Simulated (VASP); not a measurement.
A run of VASP 6.6.1 is set up as follows.

Contents of INCAR:

```
SYSTEM = FeNi
PREC = Accurate
ENCUT = 520
EDIFF = 1E-6
ISMEAR = -1
SIGMA = 0.05
LREAL = .False.
LASPH = .True.
NELM = 120
ALGO = Fast
ISIF = 2
LWAVE = .False.
LCHARG = .False.
ISPIN = 2
MAGMOM = 1 3
LORBIT = 11
LMAXMIX = 4
GGA = RP
NBANDS = 20
```

KPOINTS

```
regular mesh
0
Gamma
  10 10 8
  0 0 0
```

Contents of POSCAR:

```
FeNi
1.0
    2.5330000000      0.0000000000      0.0000000000
    0.0000000000      2.5330000000      0.0000000000
    0.0000000000      0.0000000000      3.5820000000
Ni Fe
1 1
Direct
    0.5000000000      0.5000000000      0.5000000000
    0.0000000000      0.0000000000      0.0000000000
```

Contents of KPOINTS_OPT:

```
path GXMGZRAZ,XR,MA
20
line-mode
reciprocal
 0.0000000000  0.0000000000  0.0000000000  G
 0.0000000000  0.5000000000  0.0000000000  X

 0.0000000000  0.5000000000  0.0000000000  X
 0.5000000000  0.5000000000  0.0000000000  M

 0.5000000000  0.5000000000  0.0000000000  M
 0.0000000000  0.0000000000  0.0000000000  G

 0.0000000000  0.0000000000  0.0000000000  G
 0.0000000000  0.0000000000  0.5000000000  Z

 0.0000000000  0.0000000000  0.5000000000  Z
 0.0000000000  0.5000000000  0.5000000000  R

 0.0000000000  0.5000000000  0.5000000000  R
 0.5000000000  0.5000000000  0.5000000000  A

 0.5000000000  0.5000000000  0.5000000000  A
 0.0000000000  0.0000000000  0.5000000000  Z

 0.0000000000  0.5000000000  0.0000000000  X
 0.0000000000  0.5000000000  0.5000000000  R

 0.5000000000  0.5000000000  0.0000000000  M
 0.5000000000  0.5000000000  0.5000000000  A
```

Potentials or basis: VASP PAW PBE potentials, release 64 (Ni, Fe).

Run with:

```bash
$ cat potpaw_PBE.64/Ni/POTCAR potpaw_PBE.64/Fe/POTCAR > POTCAR
$ mpirun -np 1 vasp_std > vasp.out
```

Problem. Predict the net moment.

Solution. 3.32 μB per cell.

Problem. Predict the band gap along the path.

Solution. None (metal or under the smearing width).

Problem. Predict the site moments.

Solution. Ni +0.64; Fe +2.71 μB.

Problem. Estimate the pressure.

Solution. 2.9 GPa.

Levels at the corners of the path, in eV from the Fermi level:
Spin up:
| point | band 7 | band 8 | band 9 | band 10 | band 11 | band 12 | band 13 | band 14 |
| --- | --- | --- | --- | --- | --- | --- | --- | --- |
| Γ | -1.65 | -1.54 | -0.77 | -0.56 | -0.56 | 2.39 | 9.05 | 14.35 |
| X | -2.18 | -1.75 | -1.59 | -1.44 | 0.65 | 1.13 | 11.24 | 11.27 |
| X | -2.18 | -1.75 | -1.59 | -1.44 | 0.65 | 1.13 | 11.24 | 11.27 |
| M | -0.75 | -0.56 | -0.56 | -0.31 | 2.42 | 2.42 | 8.85 | 9.24 |
| M | -0.75 | -0.56 | -0.56 | -0.31 | 2.42 | 2.42 | 8.85 | 9.24 |
| Γ | -1.65 | -1.54 | -0.77 | -0.56 | -0.56 | 2.39 | 9.05 | 14.35 |
| Γ | -1.65 | -1.54 | -0.77 | -0.56 | -0.56 | 2.39 | 9.05 | 14.35 |
| Z | -1.83 | -1.83 | -1.62 | -1.62 | -1.28 | -1.03 | 18.52 | 18.52 |
| Z | -1.83 | -1.83 | -1.62 | -1.62 | -1.28 | -1.03 | 18.52 | 18.52 |
| R | -0.87 | -0.79 | -0.73 | -0.71 | -0.30 | -0.24 | 5.47 | 5.94 |
| R | -0.87 | -0.79 | -0.73 | -0.71 | -0.30 | -0.24 | 5.47 | 5.94 |
| A | -1.83 | -1.62 | -0.75 | -0.31 | 7.59 | 7.59 | 7.62 | 7.62 |
| A | -1.83 | -1.62 | -0.75 | -0.31 | 7.59 | 7.59 | 7.62 | 7.62 |
| Z | -1.83 | -1.83 | -1.62 | -1.62 | -1.28 | -1.03 | 18.52 | 18.52 |
| X | -2.18 | -1.75 | -1.59 | -1.44 | 0.65 | 1.13 | 11.24 | 11.27 |
| R | -0.87 | -0.79 | -0.73 | -0.71 | -0.30 | -0.24 | 5.47 | 5.94 |
| M | -0.75 | -0.56 | -0.56 | -0.31 | 2.42 | 2.42 | 8.85 | 9.24 |
| A | -1.83 | -1.62 | -0.75 | -0.31 | 7.59 | 7.59 | 7.62 | 7.62 |
Spin down:
| point | band 5 | band 6 | band 7 | band 8 | band 9 | band 10 |
| --- | --- | --- | --- | --- | --- | --- |
| Γ | -1.31 | -0.85 | -0.47 | 0.41 | 1.64 | 1.64 |
| X | -1.39 | -1.18 | -0.88 | -0.73 | 0.87 | 1.21 |
| X | -1.39 | -1.18 | -0.88 | -0.73 | 0.87 | 1.21 |
| M | 0.38 | 0.69 | 1.38 | 1.38 | 1.75 | 2.35 |
| M | 0.38 | 0.69 | 1.38 | 1.38 | 1.75 | 2.35 |
| Γ | -1.31 | -0.85 | -0.47 | 0.41 | 1.64 | 1.64 |
| Γ | -1.31 | -0.85 | -0.47 | 0.41 | 1.64 | 1.64 |
| Z | -1.30 | -0.93 | -0.93 | -0.41 | 0.35 | 0.87 |
| Z | -1.30 | -0.93 | -0.93 | -0.41 | 0.35 | 0.87 |
| R | -1.22 | -0.51 | -0.38 | -0.23 | 0.56 | 1.48 |
| R | -1.22 | -0.51 | -0.38 | -0.23 | 0.56 | 1.48 |
| A | -1.49 | -1.49 | -0.73 | 0.38 | 1.26 | 2.35 |
| A | -1.49 | -1.49 | -0.73 | 0.38 | 1.26 | 2.35 |
| Z | -1.30 | -0.93 | -0.93 | -0.41 | 0.35 | 0.87 |
| X | -1.39 | -1.18 | -0.88 | -0.73 | 0.87 | 1.21 |
| R | -1.22 | -0.51 | -0.38 | -0.23 | 0.56 | 1.48 |
| M | 0.38 | 0.69 | 1.38 | 1.38 | 1.75 | 2.35 |
| A | -1.49 | -1.49 | -0.73 | 0.38 | 1.26 | 2.35 |

Caveat: the PAW data sets were made with another functional, which shifts forces and pressure a little.

Run time: the RPBE band structure behind this (2 atoms in its input) took 65 s of wall time on one MPI rank of Intel Xeon 6975P-C (Granite Rapids). The host was shared with other jobs.
